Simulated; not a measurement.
**What DFT gives for YSi2Os2**

```yaml
crystal:
  lattice:
    - [0.00000, 4.16644, 0.00000]
    - [4.16644, 0.00000, 0.00000]
    - [2.08322, 2.08322, -4.88177]
  atoms:
    - { symbol: Y, position: [0.00000, 0.00000, 0.00000] }
    - { symbol: Os, position: [0.75000, 0.25000, 0.50000] }
    - { symbol: Os, position: [0.25000, 0.75000, 0.50000] }
    - { symbol: Si, position: [0.37500, 0.37500, 0.25000] }
    - { symbol: Si, position: [0.62500, 0.62500, 0.75000] }
```

Level: PBE, no spin polarisation; 420 eV; 9×9×9 Γ-centred mesh; fermi-dirac occupations (width 0.1 eV); the program, fixed geometry.

Q: What is the formation energy?

A: -0.71 eV an atom against the elements' usual phases (free molecules for gases, crystals otherwise, with no correction for O₂ or N₂), so it is bound against them; other compounds may still compete. Relaxing would lower it.

Q: How is the charge shared?

A: Bader charges in e: Y +1.72, Si +0.41, Os -1.27. In the mean Y gives up most and Os takes most.

Q: Where is the largest force?

A: The largest is on Si4 (and as large on other atoms): 0.47 eV/Å, components (0.00, 0.00, -0.47). It makes 60° with the line to a nearest neighbour, Os2 at 2.41 Å.

Q: Is there a gap?

A: It is a metal, with about 3.3 states/eV a cell as the mean within 0.25 eV of the Fermi level, mostly Os d (58 %) and Y d (21 %).

Origin: a database entry at a rescaled volume.

The run behind this (5 atoms in its input) took 58 s on one thread (processor not recorded). The program was a development build.
